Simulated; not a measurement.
Input, command and steps of a relaxation.

```yaml
crystal:
  lattice:
    - [0.0, 5.4423087484, -5.4423087484]
    - [5.4423087484, 5.4423087484, 0.0]
    - [5.4423087484, 0.0, -5.4423087484]
  atoms:
    - { symbol: Zn, position: [0.4983226166, 0.4983226166, 0.0050321501] }
    - { symbol: Zn, position: [0.4994830831, 0.0001723056, 0.0001723056] }
    - { symbol: Zn, position: [1.0001723056, 0.4994830831, 0.0001723056] }
    - { symbol: Zn, position: [1.0001723056, 0.0001723056, 0.0001723056] }
    - { symbol: Zn, position: [0.4983226166, 0.4983226166, 0.4983226166] }
    - { symbol: Zn, position: [0.4983226166, 0.0050321501, 0.4983226166] }
    - { symbol: Zn, position: [1.0050321501, 0.4983226166, 0.4983226166] }
    - { symbol: Zn, position: [1.0001723056, 0.0001723056, 0.4994830831] }
    - { symbol: P, position: [0.375, 0.375, 0.375] }
    - { symbol: S, position: [0.375599533, 0.874400467, 0.375599533] }
    - { symbol: S, position: [0.874400467, 0.375599533, 0.375599533] }
    - { symbol: S, position: [0.874400467, 0.874400467, 0.375599533] }
    - { symbol: S, position: [0.375599533, 0.375599533, 0.874400467] }
    - { symbol: S, position: [0.375599533, 0.874400467, 0.874400467] }
    - { symbol: S, position: [0.874400467, 0.375599533, 0.874400467] }
    - { symbol: S, position: [0.875, 0.875, 0.875] }
  host:
    lattice:
      - [0.0, 2.7211543742, 2.7211543742]
      - [2.7211543742, 0.0, 2.7211543742]
      - [2.7211543742, 2.7211543742, 0.0]
    atoms:
      - { symbol: Zn, position: [0.0, 0.0, 0.0] }
      - { symbol: S, position: [0.25, 0.25, 0.25] }
total_charge: -1
basis:
  ecutwfc: 420
  xc_grid: 2
kpoints:
  mp_grid: { grid: [2, 2, 2], shift: [0.0, 0.0, 0.0] }
hamiltonian:
  xc: pbe
scf:
  occupations: { method: gaussian, width: 0.01 }
output:
  forces: true
  stress: false
  eigenvalues: true
  charged_corrections:
    defect_position: [0.375, 0.375, 0.375]
    epsilon: [[9.3732, 0.0, 0.0], [0.0, 9.3732, 0.0], [0.0, 0.0, 9.3732]]
  write_density: true
  write_potential: true
  elf: true
  volumetric_format: npy
relax:
  adjacent_minimum: "off"
  f_tol: 0.025
  max_steps: 45
```

```bash
dft run input.yaml --threads 4 --pin off --max-ram 10240MiB --backend cpu --events-out ev --progress --plain --runs-dir out
```

These are results of DFT PBE, scalar-relativistic, plane waves, PAW, not measurements.

The cell holds a point defect: P on a S site (d), charge −1.

Of 4 frames 3 are shown, positions in Å and forces in eV/Å; the SCF threshold varies from step to step.

```xyz
16
Lattice="0.0000 5.4423 -5.4423 5.4423 5.4423 0.0000 5.4423 0.0000 -5.4423" Properties=species:S:1:pos:R:3:forces:R:3 pbc="T T T" step=1 free_energy_over_end_meV_per_atom=4.67
Zn    2.7394    5.4241   -2.7394    0.3530   -0.3530   -0.3530
Zn    0.0019    2.7193   -2.7193    0.1044   -0.1044    0.1044
Zn    2.7193    8.1616   -5.4442   -0.1044   -0.1044   -0.1044
Zn    0.0019    5.4442   -5.4442    0.1044    0.1044   -0.1044
Zn    5.4241    5.4241   -5.4241   -0.3530   -0.3530    0.3530
Zn    2.7394    2.7394   -5.4241    0.3530    0.3530    0.3530
Zn    5.4241    8.1817   -8.1817   -0.3530    0.3530   -0.3530
Zn    2.7193    5.4442   -8.1616   -0.1044    0.1044    0.1044
P     4.0817    4.0817   -4.0817    0.0000    0.0000    0.0000
S     6.8029    6.8029   -4.0883    0.0000    0.0000    0.0157
S     4.0883    6.8029   -6.8029   -0.0157    0.0000    0.0000
S     6.8029    9.5175   -6.8029    0.0000    0.0157    0.0000
S     6.8029    4.0883   -6.8029    0.0000   -0.0157    0.0000
S     9.5175    6.8029   -6.8029    0.0157    0.0000    0.0000
S     6.8029    6.8029   -9.5175    0.0000    0.0000   -0.0157
S     9.5240    9.5240   -9.5240    0.0000    0.0000    0.0000
16
Lattice="0.0000 5.4423 -5.4423 5.4423 5.4423 0.0000 5.4423 0.0000 -5.4423" Properties=species:S:1:pos:R:3:forces:R:3 pbc="T T T" step=2 free_energy_over_end_meV_per_atom=0.69
Zn    2.7591    5.4043   -2.7591    0.1339   -0.1339   -0.1339
Zn    0.0089    2.7123   -2.7123    0.0537   -0.0537    0.0537
Zn    2.7123    8.1546   -5.4512   -0.0537   -0.0537   -0.0537
Zn    0.0089    5.4512   -5.4512    0.0537    0.0537   -0.0537
Zn    5.4043    5.4043   -5.4043   -0.1339   -0.1339    0.1339
Zn    2.7591    2.7591   -5.4043    0.1339    0.1339    0.1339
Zn    5.4043    8.2014   -8.2014   -0.1339    0.1339   -0.1339
Zn    2.7123    5.4512   -8.1546   -0.0537    0.0537    0.0537
P     4.0817    4.0817   -4.0817    0.0000    0.0000    0.0000
S     6.8029    6.8029   -4.0945    0.0000    0.0000    0.0353
S     4.0945    6.8029   -6.8029   -0.0353    0.0000    0.0000
S     6.8029    9.5112   -6.8029    0.0000    0.0353    0.0000
S     6.8029    4.0945   -6.8029    0.0000   -0.0353    0.0000
S     9.5112    6.8029   -6.8029    0.0353    0.0000    0.0000
S     6.8029    6.8029   -9.5112    0.0000    0.0000   -0.0353
S     9.5240    9.5240   -9.5240    0.0000    0.0000    0.0000
16
Lattice="0.0000 5.4423 -5.4423 5.4423 5.4423 0.0000 5.4423 0.0000 -5.4423" Properties=species:S:1:pos:R:3:forces:R:3 pbc="T T T" step=4 free_energy_over_end_meV_per_atom=0.00
Zn    2.7706    5.3929   -2.7706   -0.0063    0.0063    0.0063
Zn    0.0151    2.7061   -2.7061    0.0030   -0.0030    0.0030
Zn    2.7061    8.1484   -5.4574   -0.0030   -0.0030   -0.0030
Zn    0.0151    5.4574   -5.4574    0.0030    0.0030   -0.0030
Zn    5.3929    5.3929   -5.3929    0.0063    0.0063   -0.0063
Zn    2.7706    2.7706   -5.3929   -0.0063   -0.0063   -0.0063
Zn    5.3929    8.2129   -8.2129    0.0063   -0.0063    0.0063
Zn    2.7061    5.4574   -8.1484   -0.0030    0.0030    0.0030
P     4.0817    4.0817   -4.0817    0.0000    0.0000    0.0000
S     6.8029    6.8029   -4.0941    0.0000    0.0000   -0.0006
S     4.0941    6.8029   -6.8029    0.0006    0.0000    0.0000
S     6.8029    9.5117   -6.8029    0.0000   -0.0006    0.0000
S     6.8029    4.0941   -6.8029    0.0000    0.0006    0.0000
S     9.5117    6.8029   -6.8029   -0.0006    0.0000    0.0000
S     6.8029    6.8029   -9.5117    0.0000    0.0000    0.0006
S     9.5240    9.5240   -9.5240    0.0000    0.0000    0.0000
```

The run took 15 s on 4 threads of Intel(R) Xeon(R) Processor @ 2.50GHz (Skylake/Cascade Lake), with other jobs on the host, peak memory 0.81 GiB.